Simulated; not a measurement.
**CsBr: the effect of functional**

The system is CsBr.

```
Cs Br
1.0
     4.38254    0.00000    0.00000
     0.00000    4.38254    0.00000
     0.00000    0.00000    4.38254
Cs Br
1 1
Direct
  0.00000 0.00000 0.00000
  0.50000 0.50000 0.50000
```

The cell comes from a database or a generator and needn't be the stable form of this composition.

The cell isn't the ideal one: volume scaled by 1.04.

Alike in all runs:

```yaml
Program: an electronic-structure code
Task: single point
Potentials_or_basis: all-electron LAPW, scalar-relativistic
Basis_error_allowed: 0.001 eV/atom
k_mesh: 6 × 6 × 6
Occupations: fermi-dirac, width 0.05 eV
Spin: no spin polarisation
```

```tsv
functional	cutoff	gap on the mesh (eV)	pressure (GPa)
LDA	97 eV (chosen from the basis error)	3.88	-2.3
PBEsol	97 eV (chosen from the basis error)	?	?
r2SCAN	98 eV (chosen from the basis error)	5.02	-0.6
```

What does the run with functional PBEsol give?

gap on the mesh 4.09 eV; pressure -1.2 GPa.

Caveats: spin-orbit coupling is left out, which moves the levels of the heavy elements.

A k mesh can miss the band edges.

Runs at the PBE level aren't shown here.

Wall-clock times with 2 atoms in the input: LDA single point, 4.2 s; PBEsol single point, 6.8 s; r2SCAN single point, 7 s. They ran on one thread of Intel Xeon at 2.7 GHz. Each time covers all that its run computed. The hosts were shared, and the program was a development build.
